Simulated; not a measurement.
Write the native input for the program that does the following.

| Property | Result |
| --- | --- |
| Task | band structure |
| Functional | PBE |
| Potentials or basis | built-in PAW |
| Cutoff | 420 eV (not typed: the program's choice for these potentials) |
| k mesh | 10 × 10 × 10 |
| Occupations | fermi-dirac, width 0.05 eV |
| Spin | no spin polarisation |
| Path | [["G", "X", "W", "K", "G", "L", "U", "W", "L", "K"], ["U", "X"]] |
| Points for each segment of the path | 14 |

The system is SiC (Moissanite 3C).

```
Si C
1.0
     0.00000    2.17900    2.17900
     2.17900    0.00000    2.17900
     2.17900    2.17900    0.00000
Si C
1 1
Cartesian
  0.0000 0.0000 0.0000
  3.2685 3.2685 3.2685
```

One way to write it, as run:

input.yaml

```yaml
crystal:
  lattice:
    - [0.0, 2.179, 2.179]
    - [2.179, 0.0, 2.179]
    - [2.179, 2.179, 0.0]
  atoms:
    - { symbol: Si, position: [0.0, 0.0, 0.0] }
    - { symbol: C, position: [0.75, 0.75, 0.75] }
hamiltonian:
  xc: pbe
  pseudopotentials: { kind: paw }
kpoints:
  mp_grid: { grid: [10, 10, 10] }
  band_path:
    path:
      - [[0.0, 0.0, 0.0], [0.5, 0.0, 0.5], [0.5, 0.25, 0.75], [0.375, 0.375, 0.75], [0.0, 0.0, 0.0], [0.5, 0.5, 0.5], [0.625, 0.25, 0.625], [0.5, 0.25, 0.75], [0.5, 0.5, 0.5], [0.375, 0.375, 0.75]]
      - [[0.625, 0.25, 0.625], [0.5, 0.0, 0.5]]
    npoints: 14
scf:
  occupations: { method: fermi_dirac, width: 0.05 }
  n_extra_bands: 6
output:
  forces: true
  stress: true
  eigenvalues: true
  fatbands: false
```

Potentials or basis: built-in PAW.

Command:

```console
$ dft run input.yaml --threads 2 --pin off --max-ram 5632MiB --backend cpu --events-out ev --progress --plain --runs-dir out
```

Results of the run:

```json
{"Pressure": "3.3 GPa", "Band gap on the k mesh": "1.36 eV, indirect (least direct gap 4.55 eV)", "Band gap along the path": "1.36 eV, indirect (least direct gap 4.55 eV)"}
```

Wall time 1.8 s on 2 threads of Intel(R) Xeon(R) Processor @ 2.70GHz (shared host), peak memory 0.29 GiB.
